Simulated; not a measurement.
# Coordination and Cs-133 quadrupole coupling in Cs3H5Pt

Cell: a computed structure from the Materials Project (it need not be an observed phase), atoms as given.

```cif
data_Cs3H5Pt
_symmetry_space_group_name_H-M 'P4/mbm'
_symmetry_Int_Tables_number 127
_cell_length_a 8.1638
_cell_length_b 8.1638
_cell_length_c 6.2468
_cell_angle_alpha 90.000
_cell_angle_beta 90.000
_cell_angle_gamma 90.000
loop_
_atom_site_label
_atom_site_type_symbol
_atom_site_symmetry_multiplicity
_atom_site_Wyckoff_symbol
_atom_site_fract_x
_atom_site_fract_y
_atom_site_fract_z
Cs1 Cs 2 a 0.5000 0.5000 0.0000
Cs3 Cs 4 h 0.1845 0.6845 0.5000
H7 H 2 b 0.5000 0.5000 0.5000
H9 H 8 k 0.6021 0.1021 0.8150
Pt Pt 2 d 0.5000 0.0000 0.0000
```

One atom of each set is listed.

Level of theory: DFT, r2SCAN, plane waves and PAW, scalar-relativistic, 500 eV cutoff, Γ-centred 4×4×6 k-points, Fermi–Dirac smearing 0.05 eV.

Q(Cs-133) = -3.430 mb.

(1) Order the Cs environments from the weakest to the strongest quadrupole coupling.
A. Cs1: 10 H at 3.12–3.55 Å
B. Cs3: 8 H at 2.98–3.15 Å

Answers

(1) A (0.236 MHz, η = 0.00), B (0.338 MHz, η = 0.48).

An axis of threefold or higher order runs through Cs1, so V_zz lies along it and η is zero. Like point charges on the first shell alone (each adding as 1/d³) would give the same order.

Without spin–orbit coupling (the program notes it for Cs) the gradients can shift by some per cent, and by up to a factor of two, as the program warns.

Cost: the run behind this (18 atoms in its input) needed 2 min (wall time) on one thread of Arm Neoverse V2. The command was `dft run input.yaml --threads 1 --pin off --max-ram 2560MiB --backend cpu --events-out ev --progress --plain --runs-dir out`. The host was shared, so the time is rough. The program was a development build.
